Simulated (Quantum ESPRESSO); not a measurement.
SnS: band structure with LDA

Crystal: SnS.

```
CELL_PARAMETERS angstrom
0.00000 2.90000 2.90000
2.90000 0.00000 2.90000
2.90000 2.90000 0.00000
ATOMIC_POSITIONS crystal
Sn 0.50000 0.50000 0.50000
S 0.00000 0.00000 0.00000
```

Measurements of this composition are mostly on another form, of space group No. 62.

* Program: Quantum ESPRESSO 7.5
* Task: band structure
* Functional: LDA
* Potentials or basis: PseudoDojo 0.4 FR PBEsol standard
* Cutoff: 980 eV
* Density cutoff: 3918 eV
* k mesh: 8 × 8 × 8
* Occupations: methfessel-paxton, width 0.1 eV
* Spin: spin-orbit coupling, no magnetisation
* Form of the LDA correlation: PZ81
* Mixing beta: 0.5
* Most SCF iterations: 120
* SCF threshold: 4e-10 Ry

- Pressure: -3.1 GPa
- Band gap along the path: 0.19 eV, direct

Levels at the corners of the path, in eV from the valence-band top:
```tsv
point	band 16	band 17	band 18	band 19	band 20	band 21	band 22	band 23	band 24	band 25
Γ	-2.66	-2.49	-2.49	-2.49	-2.49	4.16	4.16	4.97	4.97	4.97
X	-5.88	-4.03	-4.03	-3.90	-3.90	2.95	2.95	5.06	5.06	5.57
W	-5.11	-5.03	-5.03	-1.05	-1.05	1.63	1.63	4.37	4.37	4.44
K	-5.45	-3.49	-3.49	-2.62	-2.62	3.01	3.01	3.65	3.65	4.91
Γ	-2.66	-2.49	-2.49	-2.49	-2.49	4.16	4.16	4.97	4.97	4.97
L	-2.34	-2.29	-2.29	-0.13	-0.13	0.60	0.60	1.18	1.18	1.55
U	-5.45	-3.49	-3.49	-2.62	-2.62	3.01	3.01	3.65	3.65	4.91
W	-5.11	-5.03	-5.03	-1.05	-1.05	1.63	1.63	4.37	4.37	4.44
L	-2.34	-2.29	-2.29	-0.13	-0.13	0.60	0.60	1.18	1.18	1.55
K	-5.45	-3.49	-3.49	-2.62	-2.62	3.01	3.01	3.65	3.65	4.91
U	-5.45	-3.49	-3.49	-2.62	-2.62	3.01	3.01	3.65	3.65	4.91
X	-5.88	-4.03	-4.03	-3.90	-3.90	2.95	2.95	5.06	5.06	5.57
```

Run time: 4.8 min on 1 thread of Arm Neoverse V2 (shared host), peak memory 0.26 GiB.

Caveat: the potentials were made for another functional, which shifts forces and pressure; some levels on the path didn't converge; this smearing can shift energies of a crystal with a gap.
